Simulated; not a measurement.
A 12-atom cell of TiO2 (C2/m) from a materials database, relaxed with r2SCAN: it is monoclinic, C2/m (No. 12); conventional cell a = 12.188 Å, b = 3.733 Å, c = 6.561 Å, β = 107.0°, 11.89 Å³ an atom. Ti has 6 O at 1.76–2.33 Å; Ti has 6 O at 1.85–2.13 Å; O has 3 Ti at 1.85–2.13 Å; O has 3 Ti at 1.92–2.01 Å; O has 2 Ti at 1.76–1.85 Å; O has 4 Ti at 1.95–2.33 Å. The primitive cell holds 12 atoms in 142.72 Å³. Spin-unpolarised throughout; all numbers are computed.

Computed values: HSE06 (4×4×2) gives a least gap of 4.38 eV and a least direct gap of 4.60 eV. PBEsol's static dielectric constant, on its own cell and averaged over directions, is 31.9.

(1) What is the density?

(2) At what wavelength does absorption set in by HSE06, excitons left aside?

(3) As a gate dielectric 4 nm thick, what equivalent oxide thickness and capacitance would it have, with 3.9 for amorphous SiO₂?

Answers

(1) The cell holds 4 Ti, 8 O: M = 4×47.867 + 8×15.999 = 319.46 u in V = 142.72 Å³. ρ = 1.66054 × M/V = 1.66054 × 319.46/142.72 = 3.717 g/cm³, for the static r2SCAN lattice.

(2) λ = 1239.84 eV nm/E: 283 nm for the least gap, where it needs phonons and is weak, and 270 nm for direct transitions. That lies in the ultraviolet, so by this gap the crystal is transparent to visible light.

(3) EOT = t × 3.9/κ = 4 × 3.9/31.9 = 0.49 nm; C/A = ε₀κ/t = 8.854 × 31.9/4 = 70.6 fF/µm². This takes the ideal crystal's mean κ, without interface layers; the tensor is anisotropic (27.5, 33.5, 34.5), so an oriented film differs.

The meshes of the hybrids are coarse, so their gaps aren't converged to the digits shown.

For a response run the program warns that the ground state's bands aren't all converged, so ε∞ carries an extra error.

Wall-clock times: PBE band structure (12 atoms), 14 s; r2SCAN relaxation (12 atoms), 16 s; PBE relaxation (12 atoms), 23 s; PBEsol relaxation (12 atoms), 26 s; HSE06 single point (12 atoms), 80 s; PBEsol phonon run, 2.9 min. They ran on one NVIDIA H100 GPU, with 2 threads of AMD EPYC 7R13 (Zen 3). The times give a sense of scale, and aren't a controlled comparison. The hosts were shared, so the times are rough. The program was a development build.
